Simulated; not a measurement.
Method: DFT PBE, scalar-relativistic, plane waves, PAW.

Structure of NaIrO3:

```yaml
crystal:
  lattice:
    - [1.55096, -5.20638, 0.00000]
    - [1.55096, 5.20638, 0.00000]
    - [0.00000, 0.00000, 7.21807]
  atoms:
    - { symbol: Na, position: [0.24766, 0.75234, 0.25000] }
    - { symbol: Na, position: [0.75234, 0.24766, 0.75000] }
    - { symbol: Ir, position: [0.50000, 0.50000, 0.50000] }
    - { symbol: Ir, position: [0.50000, 0.50000, 0.00000] }
    - { symbol: O, position: [0.57140, 0.42860, 0.25000] }
    - { symbol: O, position: [0.42860, 0.57140, 0.75000] }
    - { symbol: O, position: [0.88716, 0.11284, 0.44343] }
    - { symbol: O, position: [0.11284, 0.88716, 0.55657] }
    - { symbol: O, position: [0.88716, 0.11284, 0.05657] }
    - { symbol: O, position: [0.11284, 0.88716, 0.94343] }
```

Cutoff 420 eV; k points 12×12×6 on the computed 10-atom cell (Γ-centred); Gaussian smearing, width 0.10 eV; no spin polarisation.

Levels along Γ–Y–C0 | Σ0–Γ–Z–A0 | E0–T–Y | Γ–S–R–Z–T, in eV from the Fermi level, sorted by energy at each point. Points in fractions of the primitive reciprocal vectors: Γ (0.000 0.000 0.000), Y (-0.500 0.500 0.000), C0 (-0.272 0.728 0.000), Σ0 (0.272 0.272 0.000), Z (0.000 0.000 0.500), A0 (0.272 0.272 0.500), E0 (-0.272 0.728 0.500), T (-0.500 0.500 0.500), S (0.000 0.500 0.000), R (0.000 0.500 0.500).
| point | k (1/Å, with 2π) | band 42 | band 43 | band 44 | band 45 | band 46 | band 47 | band 48 |
| --- | --- | --- | --- | --- | --- | --- | --- | --- |
| Γ | 0.000 | -1.18 | -0.96 | 0.11 | 0.30 | 0.59 | 3.02 | 4.34 |
| - | 0.086 | -1.18 | -0.96 | 0.12 | 0.30 | 0.59 | 3.01 | 4.36 |
| - | 0.172 | -1.17 | -0.96 | 0.15 | 0.31 | 0.58 | 2.96 | 4.38 |
| - | 0.259 | -1.18 | -0.97 | 0.19 | 0.32 | 0.58 | 2.90 | 4.40 |
| - | 0.345 | -1.18 | -0.98 | 0.21 | 0.33 | 0.58 | 2.83 | 4.42 |
| - | 0.431 | -1.19 | -0.99 | 0.23 | 0.34 | 0.58 | 2.77 | 4.45 |
| - | 0.517 | -1.19 | -0.99 | 0.23 | 0.34 | 0.58 | 2.73 | 4.46 |
| Y | 0.603 | -1.20 | -1.00 | 0.23 | 0.34 | 0.58 | 2.71 | 4.46 |
| - | 0.735 | -1.00 | -0.80 | 0.20 | 0.28 | 0.57 | 2.71 | 4.21 |
| - | 0.867 | -0.70 | -0.45 | 0.10 | 0.12 | 0.53 | 2.72 | 3.68 |
| - | 0.999 | -0.57 | -0.28 | -0.10 | -0.03 | 0.49 | 2.74 | 3.15 |
| - | 1.131 | -0.55 | -0.30 | -0.23 | -0.20 | 0.49 | 2.78 | 2.80 |
| - | 1.263 | -0.80 | -0.57 | -0.48 | 0.03 | 0.53 | 2.66 | 2.87 |
| - | 1.395 | -1.08 | -0.92 | -0.92 | 0.28 | 0.61 | 2.75 | 2.93 |
| C0 | 1.526 | -1.50 | -1.33 | -1.00 | 0.43 | 0.68 | 2.93 | 2.97 |
| Σ0 | 1.526 | -1.50 | -1.33 | -1.00 | 0.43 | 0.68 | 2.93 | 2.97 |
| - | 1.684 | -1.49 | -1.34 | -0.99 | 0.47 | 0.69 | 2.97 | 3.08 |
| - | 1.841 | -1.03 | -0.88 | -0.84 | 0.34 | 0.61 | 2.94 | 3.08 |
| - | 1.999 | -0.70 | -0.52 | -0.41 | 0.04 | 0.51 | 2.91 | 3.06 |
| - | 2.156 | -0.47 | -0.38 | -0.32 | -0.15 | 0.48 | 2.93 | 3.22 |
| - | 2.314 | -0.55 | -0.43 | -0.12 | 0.04 | 0.51 | 2.98 | 3.62 |
| - | 2.471 | -0.90 | -0.73 | 0.05 | 0.23 | 0.56 | 3.01 | 4.11 |
| Γ | 2.629 | -1.18 | -0.96 | 0.11 | 0.30 | 0.59 | 3.02 | 4.34 |
| - | 2.691 | -1.17 | -0.96 | 0.14 | 0.30 | 0.56 | 3.03 | 4.31 |
| - | 2.753 | -1.14 | -0.97 | 0.20 | 0.29 | 0.50 | 3.05 | 4.23 |
| - | 2.816 | -1.11 | -0.98 | 0.27 | 0.30 | 0.39 | 3.08 | 4.11 |
| - | 2.878 | -1.09 | -0.99 | 0.25 | 0.30 | 0.33 | 3.13 | 3.96 |
| - | 2.940 | -1.01 | -0.89 | 0.07 | 0.32 | 0.37 | 3.21 | 3.80 |
| - | 3.002 | -1.02 | -0.62 | -0.14 | 0.34 | 0.37 | 3.33 | 3.63 |
| Z | 3.064 | -1.04 | -0.37 | -0.37 | 0.36 | 0.36 | 3.47 | 3.47 |
| - | 3.222 | -0.80 | -0.38 | -0.38 | 0.30 | 0.30 | 3.50 | 3.50 |
| - | 3.379 | -0.51 | -0.32 | -0.32 | 0.15 | 0.15 | 3.50 | 3.50 |
| - | 3.537 | -0.34 | -0.24 | -0.24 | -0.08 | -0.08 | 3.30 | 3.30 |
| - | 3.694 | -0.47 | -0.36 | -0.36 | -0.01 | -0.01 | 3.18 | 3.18 |
| - | 3.852 | -0.90 | -0.59 | -0.59 | 0.24 | 0.24 | 3.18 | 3.18 |
| - | 4.009 | -1.38 | -0.70 | -0.70 | 0.38 | 0.38 | 3.15 | 3.15 |
| A0 | 4.167 | -1.37 | -0.70 | -0.70 | 0.36 | 0.36 | 3.00 | 3.00 |
| E0 | 4.167 | -1.37 | -0.70 | -0.70 | 0.36 | 0.36 | 3.00 | 3.00 |
| - | 4.299 | -0.95 | -0.61 | -0.61 | 0.23 | 0.23 | 2.84 | 2.84 |
| - | 4.431 | -0.54 | -0.43 | -0.43 | 0.03 | 0.03 | 2.76 | 2.76 |
| - | 4.562 | -0.33 | -0.26 | -0.26 | -0.10 | -0.10 | 2.87 | 2.87 |
| - | 4.694 | -0.44 | -0.17 | -0.17 | 0.01 | 0.01 | 3.17 | 3.17 |
| - | 4.826 | -0.60 | -0.30 | -0.30 | 0.20 | 0.20 | 3.54 | 3.54 |
| - | 4.958 | -0.90 | -0.37 | -0.37 | 0.33 | 0.33 | 3.72 | 3.72 |
| T | 5.090 | -1.09 | -0.37 | -0.37 | 0.37 | 0.37 | 3.76 | 3.76 |
| - | 5.152 | -1.08 | -0.62 | -0.14 | 0.35 | 0.40 | 3.50 | 4.02 |
| - | 5.214 | -1.06 | -0.89 | 0.07 | 0.34 | 0.41 | 3.26 | 4.27 |
| - | 5.276 | -1.13 | -1.04 | 0.24 | 0.33 | 0.40 | 3.06 | 4.48 |
| - | 5.338 | -1.15 | -1.03 | 0.33 | 0.36 | 0.39 | 2.90 | 4.47 |
| - | 5.401 | -1.17 | -1.01 | 0.31 | 0.34 | 0.50 | 2.79 | 4.47 |
| - | 5.463 | -1.19 | -1.00 | 0.25 | 0.34 | 0.56 | 2.73 | 4.47 |
| Y | 5.525 | -1.20 | -1.00 | 0.23 | 0.34 | 0.58 | 2.71 | 4.46 |
| Γ | 5.525 | -1.18 | -0.96 | 0.11 | 0.30 | 0.59 | 3.02 | 4.34 |
| - | 5.676 | -0.94 | -0.76 | 0.06 | 0.24 | 0.56 | 3.01 | 4.14 |
| - | 5.827 | -0.59 | -0.45 | -0.08 | 0.07 | 0.52 | 2.97 | 3.68 |
| - | 5.978 | -0.46 | -0.41 | -0.26 | -0.11 | 0.48 | 2.92 | 3.26 |
| - | 6.129 | -0.63 | -0.42 | -0.31 | -0.09 | 0.50 | 2.85 | 3.05 |
| - | 6.280 | -0.87 | -0.74 | -0.68 | 0.22 | 0.57 | 2.80 | 3.06 |
| - | 6.431 | -1.30 | -1.16 | -0.95 | 0.41 | 0.66 | 2.83 | 3.13 |
| S | 6.582 | -1.59 | -1.42 | -1.00 | 0.47 | 0.69 | 2.85 | 3.16 |
| - | 6.644 | -1.57 | -1.42 | -0.96 | 0.47 | 0.68 | 2.86 | 3.17 |
| - | 6.706 | -1.55 | -1.42 | -0.84 | 0.46 | 0.64 | 2.90 | 3.18 |
| - | 6.768 | -1.52 | -1.41 | -0.71 | 0.44 | 0.59 | 2.95 | 3.17 |
| - | 6.830 | -1.49 | -1.32 | -0.60 | 0.42 | 0.52 | 3.01 | 3.16 |
| - | 6.893 | -1.47 | -1.10 | -0.57 | 0.40 | 0.46 | 3.05 | 3.14 |
| - | 6.955 | -1.47 | -0.89 | -0.60 | 0.39 | 0.42 | 3.08 | 3.12 |
| R | 7.017 | -1.48 | -0.72 | -0.72 | 0.39 | 0.39 | 3.10 | 3.10 |
| - | 7.168 | -1.18 | -0.67 | -0.67 | 0.33 | 0.33 | 3.08 | 3.08 |
| - | 7.319 | -0.71 | -0.52 | -0.52 | 0.14 | 0.14 | 3.06 | 3.06 |
| - | 7.470 | -0.40 | -0.28 | -0.28 | -0.09 | -0.09 | 3.12 | 3.12 |
| - | 7.621 | -0.39 | -0.23 | -0.23 | -0.02 | -0.02 | 3.31 | 3.31 |
| - | 7.772 | -0.54 | -0.33 | -0.33 | 0.18 | 0.18 | 3.51 | 3.51 |
| - | 7.923 | -0.83 | -0.38 | -0.38 | 0.31 | 0.31 | 3.50 | 3.50 |
| Z | 8.074 | -1.04 | -0.37 | -0.37 | 0.36 | 0.36 | 3.47 | 3.47 |
| - | 8.160 | -1.04 | -0.37 | -0.37 | 0.36 | 0.36 | 3.48 | 3.48 |
| - | 8.246 | -1.04 | -0.37 | -0.37 | 0.37 | 0.37 | 3.53 | 3.53 |
| - | 8.332 | -1.05 | -0.37 | -0.37 | 0.38 | 0.38 | 3.59 | 3.59 |
| - | 8.419 | -1.07 | -0.37 | -0.37 | 0.38 | 0.38 | 3.66 | 3.66 |
| - | 8.505 | -1.08 | -0.37 | -0.37 | 0.38 | 0.38 | 3.71 | 3.71 |
| - | 8.591 | -1.09 | -0.37 | -0.37 | 0.37 | 0.37 | 3.75 | 3.75 |
| T | 8.677 | -1.09 | -0.37 | -0.37 | 0.37 | 0.37 | 3.76 | 3.76 |

Spin-orbit coupling is left out, which matters for the bands of heavy elements. Spin polarisation was left out, and a magnetic state may lie lower.

Cost: 1 run of about 5.8 core-minutes, on Arm Neoverse V1 (shared hosts).